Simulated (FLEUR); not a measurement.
# Cu (Fm-3m) in FLEUR: notebook, part 2 of 2

FLEUR MaX-R8.1 (later development tree). The steps go on from the part before.

## (5) Equation of state, SCAN, 11.81 Å³/atom

Input file inp.xml:

```xml
<?xml version="1.0" encoding="UTF-8" standalone="no"?>
<fleurInput fleurInputVersion="0.39">
   <comment>
      Cu                                                                                                  
   </comment>
   <calculationSetup>
      <cutoffs Kmax="4.47" Gmax="13.9" GmaxXC="13.9" numbands="0"/>
      <scfLoop itmax="80" minDistance="0.0001" maxIterBroyd="30" imix="Anderson" alpha="0.05" precondParam="0.0" spinf="2.0" sdNocoIR="T"/>
      <coreElectrons ctail="F" frcor="F" kcrel="0" coretail_lmax="0"/>
      <xcFunctional name="LibXC" relativisticCorrections="F">
         <LibXCName exchange="mgga_x_scan" correlation="mgga_c_scan"/>
         <AuxGGA exchange="117" correlation="130"/>
      </xcFunctional>
      <magnetism jspins="1"/>
      <soc l_soc="F" theta="0.0" phi="0.0" spav="F"/>
      <expertModes spex="0" secvar="F"/>
      <geometryOptimization l_f="F" forcealpha="1.0" forcemix="BFGS" epsdisp="0.00001" epsforce="0.00001"/>
      <ldaU l_linMix="F" mixParam="0.05" spinf="1.0"/>
   </calculationSetup>
   <cell>
      <bzIntegration valenceElectrons="19.0" mode="hist" fermiSmearingEnergy="0.00183747">
         <kPointListSelection listName="default-1"/>
         <!-- k-points included here -->
         <xi:include xmlns:xi="http://www.w3.org/2001/XInclude" href="kpts.xml"> </xi:include>
      </bzIntegration>
      <!-- symmetry operations included here -->
      <xi:include xmlns:xi="http://www.w3.org/2001/XInclude" href="sym.xml"> </xi:include>
      <bulkLattice scale="1.0000000000">
         <bravaisMatrix>
            <row-1>    0.0000000000000000     3.4156799702145002     3.4156799702145002</row-1>
            <row-2>    3.4156799702145002     0.0000000000000000     3.4156799702145002</row-2>
            <row-3>    3.4156799702145002     3.4156799702145002     0.0000000000000000</row-3>
         </bravaisMatrix>
      </bulkLattice>
   </cell>
   <atomSpecies>
      <species name="Copper (Cu)" element="Cu" atomicNumber="29">
         <mtSphere radius="2.19" gridPoints="741" logIncrement="0.017"/>
         <atomicCutoffs lmax="9" lnonsphr="9"/>
         <electronConfig flipSpins="F">
            <coreConfig>(1s1/2) (2s1/2) (2p1/2) (2p3/2)</coreConfig>
            <valenceConfig>(3s1/2) (3p1/2) (3p3/2) (4s1/2) (3d3/2) (3d5/2)</valenceConfig>
            <stateOccupation state="(4s1/2)" spinUp="0.500000" spinDown="0.500000"/>
         </electronConfig>
         <energyParameters s="4" p="4" d="3" f="4"/>
         <lo type="SCLO" l="0" n="3" eDeriv="0"/>
         <lo type="SCLO" l="1" n="3" eDeriv="0"/>
         <lo type="SCLO" l="1" n="3" eDeriv="1"/>
         <lo type="SCLO" l="2" n="3" eDeriv="2"/>
         <lo type="SCLO" l="3" n="4" eDeriv="2"/>
      </species>
   </atomSpecies>
   <atomGroups>
      <atomGroup species="Copper (Cu)">
         <relPos label="                   1">.0000000000 .0000000000 .0000000000</relPos>
         <force calculate="T" relaxXYZ="TTT"/>
      </atomGroup>
   </atomGroups>
   <output dos="F" band="F" slice="F">
      <checks vchk="F" cdinf="F"/>
      <bandDOS minEnergy="-.5*Htr" maxEnergy="0.5*Htr" sigma="0.015" storeEVData="T"/>
      <vacuumDOS vacdos="F" integ="F" star="F" nstars="0" locx1="0.0" locy1="0.0" locx2="0.0" locy2="0.0" nstm="0" tworkf="0.0"/>
      <unfoldingBand unfoldBand="F" supercellX="1" supercellY="1" supercellZ="1"/>
      <plotting iplot="0" polar="F">
         <plot TwoD="T" vec1="  1.0  0.0  0.0" vec2="  0.0  1.0  0.0" vec3="  0.0  0.0  1.0" zero="  0.0  0.0  0.0" file="plot"/>
      </plotting>
      <chargeDensitySlicing numkpt="0" minEigenval="0.0" maxEigenval="0.0" nnne="0" pallst="F"/>
      <specialOutput eonly="F"/>
      <moessbauerParams electricFieldGradient="T" isomerShift="T" coreHyperfine="T" valenceHyperfine="T"/>
      <magneticCircularDichroism mcd="F" energyLo="-10.0" energyUp="0.0"/>
   </output>
  <!-- We include the file relax.xml here to enable relaxations (see documentation) -->
  <xi:include xmlns:xi="http://www.w3.org/2001/XInclude" href="relax.xml"> <xi:fallback/> </xi:include>
</fleurInput>
```

On the command line:

```
inpgen -f crystal.txt -profile fastHighL
# inp.xml edited to the form shown
fleur_MPI
```

Wall time 19 s (1 thread of Arm Neoverse V1, shared host); peak memory 0.08 GiB.

It converged, with:

```
Free energy                                           : -45044.2495 eV
Band gap on the k mesh                                : none (metal or under the smearing width)
Valence electrons inside the program's atomic spheres : Cu 17.82 (radii Cu 2.19 bohr)
```

Caveat: the meta-GGA is that of a development version, with a GGA for the radial functions and cores and without core tails.

## (6) Equation of state, SCAN, 12.28 Å³/atom (volume scaled by 1.04)

Edit inp.xml of step 5 so:

```diff
@@ -27,3 +27,3 @@
       <xi:include xmlns:xi="http://www.w3.org/2001/XInclude" href="sym.xml"> </xi:include>
-      <bulkLattice scale="1.0000000000">
+      <bulkLattice scale="1.0131594038">
          <bravaisMatrix>
```

Potentials or basis: all-electron, FLAPW.

On the command line:

```
inpgen -f crystal.txt -profile fastHighL
# inp.xml edited to the form shown
fleur_MPI
```

Wall time 20 s (1 thread of Arm Neoverse V1, shared host); peak memory 0.08 GiB.

The run converged. Its results:

```yaml
Free_energy: -45044.2211 eV
Band_gap_on_the_k_mesh: none (metal or under the smearing width)
Valence_electrons_inside_the_program's_atomic_spheres: Cu 17.78 (radii Cu 2.19 bohr)
```

Caveat: the meta-GGA is that of a development version, with a GGA for the radial functions and cores and without core tails.

## (7) Equation of state, SCAN, 12.52 Å³/atom (volume scaled by 1.06)

Edit inp.xml of step 6 so:

```diff
@@ -27,3 +27,3 @@
       <xi:include xmlns:xi="http://www.w3.org/2001/XInclude" href="sym.xml"> </xi:include>
-      <bulkLattice scale="1.0131594038">
+      <bulkLattice scale="1.0196128224">
          <bravaisMatrix>
```

On the command line:

```
inpgen -f crystal.txt -profile fastHighL
# inp.xml edited to the form shown
fleur_MPI
```

Wall time 21 s (1 thread of Arm Neoverse V1, shared host); peak memory 0.08 GiB.

Results (log left out):

| Item | Value |
| --- | --- |
| Free energy | -45044.2022 eV |
| Band gap on the k mesh | none (metal or under the smearing width) |
| Valence electrons inside the program's atomic spheres | Cu 17.76 (radii Cu 2.19 bohr) |

Caveat: the meta-GGA is that of a development version, with a GGA for the radial functions and cores and without core tails.

## (8) Equation of state, SCAN

Potentials or basis: all-electron, FLAPW.

This step only gathers the single runs of the series.

What came out:

- Equilibrium volume: 11.25 Å³/atom
- Bulk modulus: 171 GPa

Energy against volume, from the lowest point:
```tsv
volume (Å³/atom)	energy (meV/atom)
11.102	0.81
11.338	0.00
11.810	12.92
12.283	41.38
12.519	60.27
```

Caveat: the meta-GGA is that of a development version, with a GGA for the radial functions and cores and without core tails.
